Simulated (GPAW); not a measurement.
Crystal: NbRu3.

```
Ru Nb
1.0
     3.88511    0.00000    0.00000
     0.00000    3.88511    0.00000
     0.00000    0.00000    3.88511
Ru Nb
3 1
Cartesian
  1.9426 0.0000 1.9426
  1.9426 1.9426 0.0000
  0.0000 1.9426 1.9426
  0.0000 0.0000 0.0000
```

The cell comes from a database or a generator and needn't be the stable form of this composition.

Base run:

```yaml
Program: GPAW 26.7.0
Functional: LDA
Potentials_or_basis: the program's PAW data sets (release 1.2.1) made for this functional
Cutoff: 600 eV
Basis: pw
k_mesh: 7 × 7 × 7
Occupations: fermi-dirac, width 0.05 eV
Spin: no spin polarisation
```

Its results: pressure -14.0 GPa.

Problem. The run is repeated on the same cell with these changes: functional from LDA to PBEsol; potentials or basis from the program's PAW data sets (release 1.2.1) made for this functional to PAW data sets generated in the run's folder for this functional. What comes out?

Solution. Pressure -8.1 GPa.

Not every run made on this cell is shown here.

Wall-clock times with 4 atoms in the input: LDA band structure, 3.1 min; PBEsol band structure, 3.2 min. They ran on one thread of Arm Neoverse V1. Each time covers all that its run computed. The hosts were shared, so the times are rough.
